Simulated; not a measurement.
KMg3GaSi3H2O12 — ⁶⁹Ga NMR of the central transition

Cell: a computed structure from the Materials Project (it need not be an observed phase).

```
K Mg Ga Si H O
1.0
     5.35996    0.00000    0.00000
     2.67530    4.65254    0.00000
     0.87620    1.56578   10.43246
K Mg Ga Si H O
1 3 1 3 2 12
Direct
  0.00041 0.00636 0.98071
  0.66540 0.16293 0.50443
  0.33470 0.82942 0.50393
  0.99903 0.50296 0.50424
  0.33415 0.40912 0.76835
  0.66614 0.74113 0.77478
  0.66852 0.58941 0.23423
  0.33510 0.25277 0.23436
  0.00006 0.10815 0.68821
  0.99130 0.90344 0.30427
  0.00087 0.13567 0.59499
  0.99329 0.87190 0.39710
  0.97747 0.47032 0.83140
  0.00186 0.46573 0.17602
  0.33589 0.46637 0.59339
  0.66548 0.79472 0.61452
  0.66953 0.54205 0.38893
  0.33621 0.19638 0.38901
  0.41483 0.66239 0.83249
  0.60756 0.03207 0.83226
  0.52618 0.41553 0.17786
  0.47601 0.94118 0.17455
```

Sites (sets of like atoms) are named by element and the number of their first atom in this list.

The numbers come from a DFT calculation (r2SCAN, plane waves and PAW, scalar-relativistic, 500 eV cutoff, Γ-centred 5×5×3 k-points, Fermi–Dirac smearing 0.02 eV).

⁶⁹Ga has I = 3/2 and Q = 171.0 mb (Pyykkö 2018); at 9.4 T its Larmor frequency is ν₀ = 96.3 MHz. Only the quadrupole interaction is simulated: positions count from each site's isotropic chemical shift, and shift anisotropy, dipolar and J coupling are left out.

Q: Give C_Q, η, the quadrupolar product P_Q = |C_Q|(1 + η²/3)^½, the second-order isotropic shift and the breadth of the pattern (static powder) for each Ga site.

A: 

```tsv
site	first shell	C_Q (MHz)	η	P_Q (MHz)	δ_QIS (ppm)	breadth (kHz)
Ga	4 O at 1.83–1.86 Å	-10.6	0.07	10.6	-305	162
```

δ_QIS = −(ν_Q²/30ν₀²)[I(I+1) − 3/4](1 + η²/3) × 10⁶ ppm with ν_Q = 3|C_Q|/[2I(2I−1)]; it falls as 1/B₀² in ppm, and the breadth as 1/B₀ in kHz.

At this cell the principal stresses reach 5 GPa in size with r2SCAN, which can matter for small gradients. The largest force is 0.6 eV/Å, so the atoms aren't at the calculated equilibrium and relaxing them would move these values.

The run took 2.2 min of wall time (2.2 min of CPU time) and 1.5 GiB at its peak, on 1 thread of Intel Xeon 6975P-C (Granite Rapids) (x86_64; 16 cores open to the job, memory cap 2.5 GiB, no GPU), a shared host with a load of 0.5 a core.
